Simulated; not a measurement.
Te:

```xyz
3
Lattice="3.8203 -2.1482 0.0000 3.8203 2.1482 0.0000 -0.0943 0.0000 5.9761" Properties=species:S:1:pos:R:3 pbc="T T T"
Te    0.0000    0.0000    0.0000
Te    2.3324    0.0000    2.0248
Te    5.2139    0.0000    3.9513
```

This isn't the form of Te at room conditions, which is trigonal, of chains.

Base run:

| Item | Value |
| --- | --- |
| Program | unnamed code |
| Functional | r2SCAN |
| Potentials or basis | all-electron LAPW, scalar-relativistic |
| Cutoff | 183 eV (chosen from the basis error) |
| Basis error allowed | 0.002 eV/atom |
| k mesh | 7 × 7 × 5 |
| Occupations | fermi-dirac, width 0.05 eV |
| Spin | no spin polarisation |

Its results: pressure 0.1 GPa; largest force 0.007 eV/Å.

**Question.** The run is repeated on the same cell with these changes: functional from r2SCAN to PBEsol. What comes out?

**Answer.** Pressure -1.9 GPa; largest force 0.085 eV/Å.

Wall time of the runs with 3 atoms in the input: PBEsol band structure, 11 s; r2SCAN band structure, 15 s. They ran on 2 threads of Intel Xeon 6975P-C (Granite Rapids). Each time covers all that its run computed. The hosts were shared, and the program was a development build.
